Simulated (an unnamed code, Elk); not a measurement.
# InHg by two all-electron programs

```xyz
2
Lattice="1.7860 1.0311 4.3893 -1.7860 1.0311 4.3893 0.0000 -2.0623 4.3893" Properties=species:S:1:pos:R:3 pbc="T T T"
In    0.0000    0.0000    6.5840
Hg    0.0000    0.0000    0.0000
```

Atom numbers follow the list: In1, Hg2.

The conventional cell has a = 3.572 Å, b = 3.572 Å, c = 13.168 Å, α = 90.00°, β = 90.00°, γ = 120.00°. In (atom 1) has 6 Hg at 3.01 Å as nearest neighbours. Around Hg (atom 2) lie 6 In at 3.01 Å.

The cell is COD entry 2106113, as deposited and not checked against the literature; nothing was relaxed.

Spin–orbit coupling is left out, though it moves levels of the heavy atoms by tenths of an eV or more.

Methods: DFT, PBE, all-electron LAPW, scalar-relativistic (unnamed code); DFT, PBE, all-electron APW+lo, Dirac cores, scalar-relativistic bands (Elk 11.2.3 with local patches).

For LAPW: a Γ-centred 11×11×11 k mesh, Fermi–Dirac smearing of 0.05 eV, basis error target 1 meV/atom, no spin polarisation. Elk uses a Γ-centred 11×11×11 k mesh, Fermi–Dirac smearing of 0.0272 eV, R·Kmax = 8 on the mean sphere radius, lmax = 10.

Levels are in eV from the Fermi level of each run, named by the unnamed code's filling and matched by band index.

| quantity | unnamed code | Elk | difference |
| --- | --- | --- | --- |
| third level below zero at Γ (0.000, 0.000, 0.000) | -7.016 | -7.003 | +0.013 |
| highest filled level at Γ (0.000, 0.000, 0.000) | -1.095 | -1.094 | +0.001 |
| lowest empty level at Γ (0.000, 0.000, 0.000) | 0.448 | 0.446 | -0.002 |
| third empty level at Γ (0.000, 0.000, 0.000) | 6.509 | 6.547 | +0.038 |
| third level below zero at L (0.500, 0.000, 0.000) | -6.693 | -6.670 | +0.023 |
| highest filled level at L (0.500, 0.000, 0.000) | -4.350 | -4.347 | +0.003 |
| lowest empty level at L (0.500, 0.000, 0.000) | 1.930 | 1.935 | +0.005 |
| third empty level at L (0.500, 0.000, 0.000) | 5.326 | 5.327 | +0.001 |
| third level below zero at S2 (0.648, 0.000, 0.352) | -3.290 | -3.292 | -0.002 |
| highest filled level at S2 (0.648, 0.000, 0.352) | -1.765 | -1.765 | 0.000 |
| lowest empty level at S2 (0.648, 0.000, 0.352) | 0.505 | 0.506 | +0.001 |
| third empty level at S2 (0.648, 0.000, 0.352) | 6.308 | 6.330 | +0.022 |

Question: How closely do the listed levels (all under 8 eV) agree, and where least?

Answer: On average within 9 meV; the largest difference is 38 meV, for the third empty level at Γ (0.000, 0.000, 0.000). Mesh, smearing or basis can differ between the runs, so the differences give a measure of numerical error and don't rank the programs.

Wall time with 2 atoms in the input: unnamed code, 68 s on one thread of Arm Neoverse V1. The unnamed code was a development build.
